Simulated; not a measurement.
Crystal: SiC (Moissanite 3C).

```
Si C
1.0
     0.00000    2.17900    2.17900
     2.17900    0.00000    2.17900
     2.17900    2.17900    0.00000
Si C
1 1
Direct
  0.00000 0.00000 0.00000
  0.75000 0.75000 0.75000
```

Base run:

| Quantity | Value |
| --- | --- |
| Program | unnamed code |
| Functional | HF |
| Potentials or basis | built-in PAW |
| Cutoff | 420 eV (not typed: the program's choice for these potentials) |
| k mesh | 6 × 6 × 6 |
| Occupations | fermi-dirac, width 0.05 eV |
| Spin | no spin polarisation |

Its results: band gap on the k mesh 8.68 eV, indirect (least direct gap 12.97 eV); pressure 1.5 GPa.

The run is repeated on the same cell with these changes: functional from HF to r2SCANh; cutoff from 420 eV (not typed: the program's choice for these potentials) to 500 eV (not typed: the program's choice for these potentials). What comes out?

Band gap on the k mesh 2.29 eV, indirect (least direct gap 5.73 eV); pressure -1.5 GPa.

Caveats: the PAW data sets come from PBE, with cores solved anew for the run's functional, which leaves a small shift of forces and pressure; the thresholds are loose for stress.

Wall time of the runs with 2 atoms in the input: HF band structure, 51 s on 2 threads of AMD EPYC 7B13 (Zen 3); r2SCANh band structure, 76 s on 2 threads of Intel Xeon at 2.8 GHz (Skylake/Cascade Lake). Each time covers all that its run computed. The hosts were shared with other jobs. The program was a development build.
